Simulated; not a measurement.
**Y7Rh3: field gradients at two levels of theory**

Cell: a computed structure from the Materials Project (it need not be an observed phase), taken as it stands.

```cif
data_Y7Rh3
_symmetry_space_group_name_H-M 'P6_3mc'
_symmetry_Int_Tables_number 186
_cell_length_a 9.8142
_cell_length_b 9.8142
_cell_length_c 6.2387
_cell_angle_alpha 90.000
_cell_angle_beta 90.000
_cell_angle_gamma 120.000
loop_
_atom_site_label
_atom_site_type_symbol
_atom_site_symmetry_multiplicity
_atom_site_Wyckoff_symbol
_atom_site_fract_x
_atom_site_fract_y
_atom_site_fract_z
Y1 Y 2 b 0.3333 0.6667 0.4616
Y3 Y 6 c 0.1241 0.2482 0.2566
Y9 Y 6 c 0.5417 0.0833 0.4417
Rh Rh 6 c 0.8107 0.6214 0.1789
```

One atom of each set is listed.

First run. The numbers come from a DFT calculation (PBE, plane waves and PAW, scalar-relativistic, 420 eV cutoff, Γ-centred 4×4×5 k-points, Fermi–Dirac smearing 0.05 eV).

```json
{"site": "Y1", "V_zz (10²¹ V/m²)": "-0.81", "η": "0.00"}
{"site": "Y3", "V_zz (10²¹ V/m²)": "6.03", "η": "0.81"}
{"site": "Y9", "V_zz (10²¹ V/m²)": "5.45", "η": "0.69"}
{"site": "Rh", "V_zz (10²¹ V/m²)": "7.19", "η": "0.23"}
```

Second run. The same atoms and settings, except that the functional is r2SCAN, the cutoff is 500 eV and the mesh is 4×4×6.

Q: Given the first result, estimate the second.

A: 

```json
{"site": "Y1", "V_zz": "-1.14", "η": "0.00", "change of V_zz": "-0.33"}
{"site": "Y3", "V_zz": "5.92", "η": "0.82", "change of V_zz": "-0.11"}
{"site": "Y9", "V_zz": "5.41", "η": "0.82", "change of V_zz": "-0.04"}
{"site": "Rh", "V_zz": "8.53", "η": "0.33", "change of V_zz": "+1.34"}
```

The largest change of V_zz is on Rh, from 7.19 to 8.53. In per cent, |V_zz| changes by -2 to -1 on Y, +19 on Rh (all sites that start above 2).

Without spin–orbit coupling (the program notes it for Rh and Y) the gradients can shift by some per cent, and by up to a factor of two, as the program warns. With these PAW files V_zz is typically within 2 to 3 % of all-electron values, but misses above 10 % occur on Rh.

Of two timed runs behind this (inputs of 20 atoms), the shorter took 2.4 min of wall time and the longer 6.6 min, on 2 threads of Arm Neoverse N1. Launch command: `dft run input.yaml --threads 2 --pin off --max-ram 5120MiB --backend cpu --events-out ev --progress --plain --runs-dir out`. The hosts were shared, so the times are rough. The program was a development build.
